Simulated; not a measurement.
# CuO (Tenorite) (Cc): a series of runs

The runs below take CuO (Tenorite) through band structure, with PBE.

Everything below comes from runs of the program. Logs are shortened: lines on timing, memory, paths and dates and some standing lists are left out, and cuts for length are marked.

## Step 1: The crystal as given

It takes space group Cc (No. 9, monoclinic). Conventional cell: a = 4.689 Å, b = 3.427 Å, c = 5.132 Å, α = 90.00°, β = 99.65°, γ = 90.00°. Cu (site symmetry 1) has 4 O at 1.91 to 2.02 Å as nearest neighbours. O (site symmetry 1) is surrounded by 4 Cu at 1.91 to 2.02 Å.

## Step 2: Band structure, PBE

Input file input.yaml:

```yaml
crystal:
  lattice:
    - [2.34465, -1.7134, 0.0]
    - [2.34465, 1.7134, 0.0]
    - [-0.8605543552, 0.0, 5.0594363927]
  atoms:
    - { symbol: Cu, position: [0.4968, 0.0032, 0.5] }
    - { symbol: Cu, position: [0.0032, 0.4968, 0.0] }
    - { symbol: O, position: [0.4056, 0.5714, 0.7537] }
    - { symbol: O, position: [0.5714, 0.4056, 0.2537] }
hamiltonian:
  xc: pbe
  pseudopotentials: { kind: nc, accuracy: stringent }
kpoints:
  mp_grid: { grid: [10, 10, 5] }
  band_path:
    path:
      - [[0.0, 0.0, 0.0], [-0.5, -0.5, 0.0], [-0.5249462874, -0.5249462874, 0.3256415493], [-0.5, -0.5, 0.5], [-0.6336780905, -0.3663219095, 0.5]]
      - [[-0.3663219095, 0.3663219095, 0.5], [0.0, 0.0, 0.5], [-0.4750537126, -0.4750537126, 0.6743584507]]
      - [[-0.5, -0.5, 0.0], [-0.6126314136, -0.3873685864, 0.0]]
      - [[-0.3873685864, 0.3873685864, 0.0], [0.0, 0.0, 0.0], [-0.5, 0.0, 0.0]]
      - [[-0.5, 0.0, 0.5], [0.0, 0.0, 0.0]]
    npoints: 14
scf:
  occupations: { method: fermi_dirac, width: 0.05 }
  n_extra_bands: 10
output:
  forces: true
  stress: true
  eigenvalues: true
  fatbands: false
```

Potentials or basis: PseudoDojo stringent (PBE files).

Launch:

```console
$ dft run input.yaml --threads 2 --pin off --max-ram 5632MiB --backend cpu --events-out ev --progress --plain --runs-dir out
```

Log:

```text
Warning: RAYON_NUM_THREADS=2 ignored (pool sized by the plan → 2); use --threads N
scf.n_extra_bands = 10 over 25 filled bands (N_el = 50.0): the run solves 35 bands
Engine: dft, x86_64-unknown-linux-gnu
Pseudopotentials: kind: nc
Pseudopotential: Cu, nc, valence charge 19, recommended cutoff 1414.992085 eV (normal), Cu.nc.paw (PseudoDojo's, or run here from an input of PseudoDojo's; its table is named by hamiltonian.pseudopotentials.accuracy)
Pseudopotential: O, nc, valence charge 6, recommended cutoff 1251.723767 eV (normal), O.nc.paw (PseudoDojo's, or run here from an input of PseudoDojo's; its table is named by hamiltonian.pseudopotentials.accuracy)
Functional definition: PBE
  parameter kappa = 0.804
  parameter beta = 0.06672455060314922
  exchange = pbe_x(kappa = kappa, mu = beta*pi^2/3)
  correlation = pbe_c(beta = beta)
Crystal: 4 atoms, lattice volume = 40.651 Å³
Basis set: ecut = 1414.992085 eV, 4877 PW (Γ), exchange–correlation on 72×72×128 points (8 copies of the dense FFT grid, shifted against one another)
Bands: 35, of which v1, the nominal top of the filled ones, is band 25 counted from 1 (24 counted from 0)
Symmetry: 2 space group operations
Space group: Cc (ITA 9), of the structure as read, at distance tolerance 3.4e-5 Å
k-points: 141 of 500 (time reversal used)
Non-local potential: Cu, projectors of the file, l = 0: 2, l = 1: 2, l = 2: 2
Non-local potential: O, projectors of the file, l = 0: 2, l = 1: 2, l = 2: 1
Initial density: superposition of atomic densities (chi_scale 0.1, normalization cell, long waves kept (reshape's long-wave potential 0.00 eV rms))
Initial wavefunctions: pseudopotential atomic-orbital guess
Functional: x = pbe(κ = 0.804, μ = 0.2195149727645171), c = pbe(β = 0.06672455060314922)
SCF iter   1: F=—  HF=-11420.044380 eV  |F-HF|=—  |Δ(HF+E_count)|=         —  Δρ=1.09e-1  dr2=8.82e-1  ethr=3.10e-3  ⟨swp⟩=5.5  Hψ=19334  notcnv=0  defer=55
preconditioner: auto → Kerker (q_TF=auto, 2.824 Å⁻¹)  [metal: Δε(μ)=0.003 eV  Ē_g=15.827 eV  σ=0.050 eV  W_gap=0.01  n_scr=20 (ndim 8)  ℏωp=34.0 eV  f_vac=0.000  D(μ)=2.28/eV (n_scr^D=22)]
SCF iter   2: F=—  HF=-11419.855829 eV  |F-HF|=—  |Δ(HF+E_count)|=   1.89e-1  Δρ=5.34e-2  dr2=1.93e-1  ethr=1.76e-3  ⟨swp⟩=3.0  Hψ=10174  notcnv=0  defer=455
SCF iter   3: F=—  HF=-11419.825516 eV  |F-HF|=—  |Δ(HF+E_count)|=   3.03e-2  Δρ=2.21e-2  dr2=3.61e-2  ethr=3.87e-4  ⟨swp⟩=2.0  Hψ=5322  notcnv=0  defer=455
SCF iter   4: F=—  HF=-11419.824077 eV  |F-HF|=—  |Δ(HF+E_count)|=   1.44e-3  Δρ=2.88e-3  dr2=1.64e-3  ethr=7.22e-5  ⟨swp⟩=2.8  Hψ=8533  notcnv=0  defer=459
SCF iter   5: F=—  HF=-11419.824718 eV  |F-HF|=—  |Δ(HF+E_count)|=   6.41e-4  Δρ=1.04e-3  dr2=2.07e-4  ethr=3.27e-6  ⟨swp⟩=2.4  Hψ=6930  notcnv=0  defer=459
SCF iter   6: F=—  HF=-11419.824844 eV  |F-HF|=—  |Δ(HF+E_count)|=   1.26e-4  Δρ=2.61e-4  dr2=2.40e-5  ethr=4.14e-7  ⟨swp⟩=2.5  Hψ=6505  notcnv=0  defer=459
SCF iter   7: F=—  HF=-11419.824878 eV  |F-HF|=—  |Δ(HF+E_count)|=   3.43e-5  Δρ=6.82e-5  dr2=7.04e-7  ethr=4.81e-8  ⟨swp⟩=2.1  Hψ=6385  notcnv=0  defer=459
SCF iter   8: F=-11419.824879 eV  HF=-11419.824879 eV  |F-HF|=2.89e-8  |Δ(HF+E_count)|=   3.93e-7  Δρ=1.77e-5  dr2=6.75e-8  ethr=2.00e-10  ⟨swp⟩=9.9  Hψ=25776  notcnv=0
SCF 1 converged in 8 iterations: F = -11419.824879 eV  dr2 = 6.75e-8
NSCF: frozen V_eff on 145 k-points
SCF converged after 8 iterations
Free energy (F): -11419.824879 eV
Harris-Foulkes:  -11419.824879 eV  (|F-HF|=2.89e-8)
Internal energy: -11419.805462 eV  (E = F + TS)
E sigma→0 (E₀):  -11419.815170 eV
Entropy (-TS):   -0.019416 eV (-4.854 meV/atom)
Fermi energy:    12.336819 eV
--- Per-component energies (eV) ---
  E_band       = -848.420159
  E_kinetic    = 5637.810078
  E_local      = -10495.069284  (includes V_loc(G=0)·N_el)
  E_nonlocal   = -2123.796452
  E_hartree    = 3858.459633
  E_xc         = -1540.372060
  E_vxc        = -1584.290695  (∫ρ·V_xc dr)
  E_ewald      = -6756.837377
  E_smearing   = -0.019416  (= −TS)
  E_closure    = 0.000000  (closes the sum)
  Σ components = -11419.824879   (vs F -11419.824879, Δ=0.00e0)
--- Forces (eV/Å), atoms counted from 1 ---
  atom   1  Cu    -0.63012639    -0.34772316     0.24367494
  atom   2  Cu    -0.63012639     0.34772316     0.24367494
  atom   3  O      0.63007598    -0.31413093    -0.24365713
  atom   4  O      0.63007598     0.31413093    -0.24365713
  max |Σ_I F_I| component: 1.01e-4 eV/Å
--- Stress (GPa, compression-positive) ---
        5.230919       0.000000      -1.656891
        0.000000       6.601227       0.000000
       -1.656891       0.000000       4.747351
  P = ⅓ Tr σ = 5.5265 GPa (55.265 kbar)
--- Band table (eV; the first three rows and the last of 141) ---
  k-point 0: bands = ["-100.2139", "-100.2133", "-57.7766", "-57.7765", "-57.7472", "-57.7383", "-57.3363", "-57.3359", "-7.5933", "-6.2699", "4.1629", "6.7646", "7.1332", "8.9807", "9.0372", "9.0970", "9.3383", "9.5975", "9.6578", "9.8735", "10.0738", "10.1897", "10.2686", "10.7498", "12.5522", "13.2476", "14.0197", "18.3447", "20.4297", "25.6489", "27.9858", "28.6851", "29.0885", "29.3555", "30.4125"]
  k-point 1: bands = ["-100.2139", "-100.2133", "-57.7766", "-57.7765", "-57.7463", "-57.7392", "-57.3363", "-57.3359", "-7.4864", "-6.4217", "4.5371", "6.8482", "7.1504", "8.3316", "8.7267", "8.7925", "9.3999", "9.5733", "9.8570", "9.9390", "10.1416", "10.3100", "10.5380", "10.6491", "12.5168", "13.0999", "14.5516", "17.7751", "21.2798", "25.6875", "27.4558", "27.5444", "29.1912", "29.5935", "30.8368"]
  k-point 2: bands = ["-100.2137", "-100.2135", "-57.7765", "-57.7765", "-57.7441", "-57.7414", "-57.3362", "-57.3360", "-7.1908", "-6.7876", "5.5419", "6.8303", "7.0652", "7.3339", "8.3208", "8.3653", "9.5822", "9.6686", "9.9784", "9.9976", "10.1040", "10.2867", "10.7816", "10.8980", "12.4810", "12.7436", "15.6526", "16.7784", "22.9981", "24.9457", "26.4481", "26.8660", "29.3902", "29.6570", "30.7506"]
  k-point 140: bands = ["-100.2123", "-100.2122", "-57.7901", "-57.7889", "-57.7428", "-57.7410", "-57.3447", "-57.3438", "-6.2038", "-6.0960", "5.4832", "5.9781", "6.6775", "6.7343", "7.1516", "7.5451", "9.5630", "9.8542", "10.1366", "10.1569", "10.6534", "10.6722", "11.0674", "11.1439", "11.6566", "12.2932", "16.9725", "18.1272", "20.9415", "21.6131", "25.0571", "25.1726", "27.9883", "28.1473", "28.4141"]
```

It took 36 s on 2 threads of Intel Xeon 6975P-C (Granite Rapids), shared host; peak memory 0.91 GiB.

What came out:

```
Free energy            : -11419.8249 eV
Pressure               : 5.5 GPa
Largest force          : 0.760 eV/Å
Band gap on the k mesh : none (metal or under the smearing width)
```

Forces in eV/Å, atoms in the order of the input:
```
Cu  -0.630 -0.348  0.244
Cu  -0.630  0.348  0.244
O    0.630 -0.314 -0.244
O    0.630  0.314 -0.244
```

Levels at the corners of the path, in eV from the Fermi level:
| point | band 23 | band 24 | band 25 | band 26 | band 27 | band 28 |
| --- | --- | --- | --- | --- | --- | --- |
| Γ | -2.07 | -1.59 | 0.22 | 0.91 | 1.68 | 6.01 |
| Y | -1.65 | -1.15 | -0.61 | 1.06 | 3.34 | 7.00 |
| F | -1.30 | -1.26 | -0.64 | 0.19 | 4.23 | 6.12 |
| L | -1.24 | -1.24 | -0.42 | -0.42 | 5.20 | 5.20 |
| I | -1.42 | -1.42 | -0.28 | -0.28 | 5.83 | 5.83 |
| I1 | -1.42 | -1.42 | -0.28 | -0.28 | 5.83 | 5.83 |
| Z | -1.44 | -1.44 | 0.24 | 0.24 | 3.89 | 3.89 |
| F1 | -1.30 | -1.26 | -0.64 | 0.19 | 4.23 | 6.12 |
| Y | -1.65 | -1.15 | -0.61 | 1.06 | 3.34 | 7.00 |
| X1 | -1.37 | -1.30 | -1.22 | 0.88 | 4.85 | 7.16 |
| X | -1.37 | -1.30 | -1.22 | 0.88 | 4.85 | 7.16 |
| Γ | -2.07 | -1.59 | 0.22 | 0.91 | 1.68 | 6.01 |
| N | -1.45 | -1.34 | -0.04 | 0.28 | 4.85 | 6.26 |
| M | -1.67 | -1.53 | -0.08 | 0.73 | 5.09 | 6.47 |
| Γ | -2.07 | -1.59 | 0.22 | 0.91 | 1.68 | 6.01 |

Caveat: the run has no spin polarisation; semilocal functionals often make such compounds metallic where correlation or magnetic order opens a gap, which also shifts bond lengths. With open d or f shells a metallic result of PBE can be an artefact of self-interaction; +U or a hybrid may open a gap.

(Continued in part 2 of 2.)
